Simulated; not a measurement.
## Charge transition levels of the Cr on the Ca site in CaF2, term by term

Method: DFT PBE, scalar-relativistic, plane waves, PAW. Settings: 420 eV cutoff, 2×2×2 k-mesh, Gaussian smearing of 0.01 eV, collinear spin.

Host crystal, relaxed:

```yaml
crystal:
  lattice:
    - [0.00000, 2.75588, 2.75588]
    - [2.75588, 0.00000, 2.75588]
    - [2.75588, 2.75588, 0.00000]
  atoms:
    - { symbol: Ca, position: [0.00000, 0.00000, 0.00000] }
    - { symbol: F, position: [0.75000, 0.75000, 0.75000] }
    - { symbol: F, position: [0.25000, 0.25000, 0.25000] }
```

The Cr on the Ca site was set at (0.000, 0.000, 0.000) of the host cell, in a supercell of 48 sites (670 Å³), relaxed at fixed cell in each charge q. The host's Kohn–Sham gap is 7.14 eV and its static dielectric constant 8.7 (mean). For each charge: the supercell's free energy over the neutral one with q electrons exchanged at the valence band top, F(q) − F(0) + qE_v; the image-charge term; and the term that aligns the potential far from the defect with the host's.

```
 q F(q) − F(0) + qE_v (eV) image charge (eV) alignment (eV)
+1                   -3.193              0.272          -0.186
 0                    0.000              0.000           0.000
-1                    5.210              0.272          -0.014
```

Task: Add the terms and find the levels between neighbouring charges, ε(q/q′) = [A(q′) − A(q)]/(q − q′), with and without the two corrections.

Result: A(q): -3.107 eV for +1, 0.000 eV for 0, 5.468 eV for -1.
```csv
level,corrected (eV over E_v),uncorrected (eV)
(+1/0),3.11,3.19
(0/-1),5.47,5.21
```

As a check, a point charge in a simple cubic cell of this volume has q²αe²/(2εL) = 0.267 q² eV (e² = 14.40 eV Å, α = 2.837, L = 8.75 Å); the shape of the real cell can change it somewhat. The term grows as q², so it pushes donor levels down and acceptor levels up. The program doubts the alignment for q = +1, -1, so levels beside it are uncertain by about that term.

Task: Which of these charges is lowest with the Fermi level at the valence band top, at mid-gap and at the conduction band bottom?

Result: The line A(q) + qE_F that lies lowest gives the charge: +1 at E_F = 0.00 eV, 0 at E_F = 3.57 eV, -1 at E_F = 7.14 eV. In charge +1, 0 the cell has partly filled levels, from a carrier spread over the host's bands, a defect level that the small cell broadens into a band, or a degenerate defect level that the symmetric start can't split, so the levels beside it are doubtful. Charges beyond those computed could lie lower near the band edges.

Task: The neutral defect forms at 6.29 eV with atoms taken from and returned to the elements. What are the formation energies at those three Fermi levels, and what share of sites would hold the defect at 1200 K with E_F at mid-gap, if the host still stood at that temperature?

Result: E_f = E_f(0) + A(q) + qE_F = 3.18, 6.29, 4.62 eV. In the dilute limit the share is exp(−E_f/k_BT) = exp(−6.288/0.1034) = 3.9×10⁻²⁷, leaving out degeneracy and vibrational entropy. Both elements stand at their elemental potentials, a limit that the host or competing compounds often put out of reach. The small cell and the narrow Kohn–Sham gap leave errors of tenths of an eV or more, which change the share by orders of magnitude.

Cost: 4 runs of about 25 core-minutes in all, on Intel Xeon Processor @ 2.70GHz (shared hosts).